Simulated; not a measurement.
## What a change of settings does to a run on Ta₂Be

Structure from Materials Project entry mp-11278 (possibly hypothetical), not relaxed further.

First run: DFT, PBE, all-electron PAW with datasets made for the crystal, scalar-relativistic.

Command: `dft run input.yaml --threads 2 --pin off --max-ram 6144MiB --backend cpu --events-out ev --progress --plain --runs-dir out` The run took 110 s on 2 threads of Arm Neoverse V1, with other jobs on the host.

```yaml
crystal:
  lattice:
    - [-3.0094492606, 3.0094492606, 2.4511559022]
    - [3.0094492606, -3.0094492606, 2.4511559022]
    - [3.0094492606, 3.0094492606, -2.4511559022]
  atoms:
    - { symbol: Ta, position: [0.83979972, 0.66020028, 0.5] }
    - { symbol: Ta, position: [0.66020028, 0.16020028, 0.82040056] }
    - { symbol: Ta, position: [0.33979972, 0.83979972, 0.17959944] }
    - { symbol: Ta, position: [0.16020028, 0.33979972, 0.5] }
    - { symbol: Be, position: [0.25, 0.25, 0.0] }
    - { symbol: Be, position: [0.75, 0.75, 0.0] }
kpoints:
  mp_grid: { grid: [7, 7, 7] }
  band_path:
    path:
      - [0.0, 0.0, 0.0]
      - [0.0, 0.0, 0.5]
      - [-0.5, 0.5, 0.5]
      - [0.0, 0.0, 0.0]
      - [0.4158470792, 0.4158470792, -0.4158470792]
      - [-0.4158470792, 0.5841529208, 0.4158470792]
      - [-0.5, 0.5, 0.5]
      - [0.0, 0.0, 0.5]
      - [0.25, 0.25, 0.25]
    npoints: 8
scf:
  occupations: { method: fermi_dirac, width: 0.05 }
hamiltonian:
  xc: pbe
  pseudopotentials: { kind: all_electron, datasets: crystal }
output:
  forces: true
  stress: true
  eigenvalues: true
  efg: { contact_densities: true }
```

Result: converged; pressure 1.24 GPa; largest force 0.115 eV/Å; no gap on the k mesh; 8 SCF iterations.

No spin–orbit coupling, which matters for the heavy atoms here.

A second input differs as follows:

```diff
@@ -26,5 +26,6 @@
     npoints: 8
 scf:
-  occupations: { method: fermi_dirac, width: 0.05 }
+  occupations: { method: fixed }
+  max_iter: 50
 hamiltonian:
   xc: pbe
```

**Question.** What is wrong with it, and what does the program do?

**Answer.** The fault is fixed occupations whatever the gap. The run converged; energy at zero smearing +14.4 meV/atom from the first run; pressure 1.82 GPa; largest force 0.008 eV/Å; no gap on the k mesh; 9 SCF iterations. Such numbers aren't properties of the crystal. The log ends:
```
            electrostatic potential = -14497.897311 V   contact ρ = 8150682.278021 e/Å³
  atom   4  Ta V_zz =   +18.261877   η = 0.4731   by run symmetry: allowed
            electrostatic potential = -14497.897311 V   contact ρ = 8150682.278021 e/Å³
  atom   5  Be V_zz =    +0.203773   η = 0.0000   by run symmetry: allowed
            electrostatic potential = -257.690444 V   contact ρ = 239.223946 e/Å³
  atom   6  Be V_zz =    +0.203773   η = 0.0000   by run symmetry: allowed
            electrostatic potential = -257.690444 V   contact ρ = 239.223946 e/Å³
--- Band table (eV; the first three rows and the last of 40) ---
  k-point 0: bands = ["-45.9308", "-45.8747", "-45.8134", "-45.8134", "-12.8333", "-12.7539", "-12.5825", "-12.5825", "-12.4977", "-12.4977", "-12.3374", "-12.3307", "-12.2385", "-11.9831", "-11.9831", "-11.9722", "13.0740", "17.7600", "18.3169", "19.1351", "19.1351", "19.1419", "19.8562", "19.8562", "20.2336", "20.3344", "20.6310", "20.6310", "22.4539", "22.6161"]
  k-point 1: bands = ["-45.9269", "-45.8743", "-45.8178", "-45.8134", "-12.8130", "-12.7731", "-12.6206", "-12.5825", "-12.4948", "-12.4609", "-12.3166", "-12.2901", "-12.2545", "-12.0243", "-11.9838", "-11.9802", "13.3072", "17.8759", "17.9186", "19.0613", "19.1477", "19.1763", "19.5637", "19.7638", "20.2513", "20.5172", "20.5291", "20.7143", "22.5385", "22.7870"]
  k-point 2: bands = ["-45.9175", "-45.8716", "-45.8301", "-45.8134", "-12.8076", "-12.7426", "-12.6816", "-12.5826", "-12.4775", "-12.4110", "-12.3221", "-12.2623", "-12.2012", "-12.1174", "-12.0055", "-11.9871", "13.9690", "17.2300", "18.2052", "18.3171", "19.0145", "19.2747", "19.3014", "19.6535", "20.1575", "20.5180", "20.7022", "20.9036", "22.6836", "22.6903"]
  k-point 39: bands = ["-45.8746", "-45.8623", "-45.8482", "-45.8478", "-12.8676", "-12.8430", "-12.5623", "-12.5181", "-12.4308", "-12.3739", "-12.3548", "-12.1778", "-12.1547", "-12.1515", "-12.0901", "-12.0741", "16.3294", "16.7686", "16.8772", "17.4527", "19.0717", "19.1212", "19.5993", "19.7122", "20.2938", "20.4728", "21.2004", "21.2563", "21.4882", "22.1106"]
```
